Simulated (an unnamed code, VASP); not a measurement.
Given: the input of a run of the unnamed code on Ti2O.

File input.yaml:

```yaml
crystal:
  lattice:
    - [2.9194, 0.0, 0.0]
    - [-1.4597, 2.5282745638, 0.0]
    - [0.0, 0.0, 4.713]
  atoms:
    - { symbol: Ti, position: [0.342091, 0.661709, 0.729145] }
    - { symbol: Ti, position: [0.67207, 0.343245, 0.283704] }
    - { symbol: O, position: [0.012658, 0.011272, 0.001225] }
hamiltonian:
  xc: pbe
  pseudopotentials: { kind: paw }
kpoints:
  mp_grid: { grid: [10, 10, 6] }
scf:
  occupations: { method: fermi_dirac, width: 0.05 }
output:
  forces: true
  stress: true
  eigenvalues: true
```

Potentials or basis: unnamed-code PAW.

Command:

```sh
$ dft run input.yaml --threads 1 --pin off --max-ram 3584MiB --backend cpu --events-out ev --progress --plain --runs-dir out
```

Task: Translate it to VASP 6.6.1. Potentials there: VASP PAW PBE potentials, release 64 (Ti_sv, O).

Result: As run (the cutoff follows the program's own potentials):

Contents of INCAR:

```
SYSTEM = Ti2O
ALGO = Normal ; EDIFF = 1E-7
ENCUT = 520 ; GGA = PE
ISIF = 2 ; ISMEAR = -1
LASPH = .True. ; LCHARG = .False.
LREAL = .False. ; LWAVE = .False.
NBANDS = 22 ; NELM = 60
PREC = Accurate ; SIGMA = 0.05
```

KPOINTS

```
k-points
0
Gamma
  10 10 6
  0 0 0
```

POSCAR

```
Ti2O
1.0
    2.9194000000      0.0000000000      0.0000000000
   -1.4597000000      2.5282745638      0.0000000000
    0.0000000000      0.0000000000      4.7130000000
Ti O
2 1
Direct
    0.3420910000      0.6617090000      0.7291450000
    0.6720700000      0.3432450000      0.2837040000
    0.0126580000      0.0112720000      0.0012250000
```

Potentials or basis: VASP PAW PBE potentials, release 64 (Ti_sv, O).

Run with:

```sh
$ cat potpaw_PBE.64/Ti_sv/POTCAR potpaw_PBE.64/O/POTCAR > POTCAR
$ mpirun -np 1 vasp_std > vasp.out
```

Both were run:

|  | VASP | unnamed code | unnamed code less VASP |
| --- | --- | --- | --- |
| gap on the k mesh at the Fermi level (eV) | none | none | - |
| pressure (GPa) | 12.2 | 12.0 | -0.18 |
| largest component of the traceless stress (GPa) | 3.62 | 3.60 | -0.020 |
| rms of the force components (eV/Å) | 0.457 | 0.477 | +0.0198 |

Atom by atom the forces differ by 0.023 eV/Å (rms over components). A gap of «none» marks a metal or a gap that the smearing closes. With one functional, cell and mesh, what is left measures potentials, basis and numerics.

Caveats: semilocal functionals often make such compounds metallic where correlation or magnetic order opens a gap, which also shifts bond lengths; the pressure holds a Pulay correction of +0.4 GPa for the finite cutoff (unnamed code).

Cost of the runs:

- unnamed code: 11 s of wall time on 1 thread of an Intel Xeon at 2.3 GHz, started by `dft run input.yaml --threads 1 --pin off --max-ram 3584MiB --backend cpu --events-out ev --progress --plain --runs-dir out`.

Each time is that of a single run on a host shared with other jobs, which can slow it. A run may also have computed things that aren't shown. The unnamed code was a development build. These times show the scale of the cost.
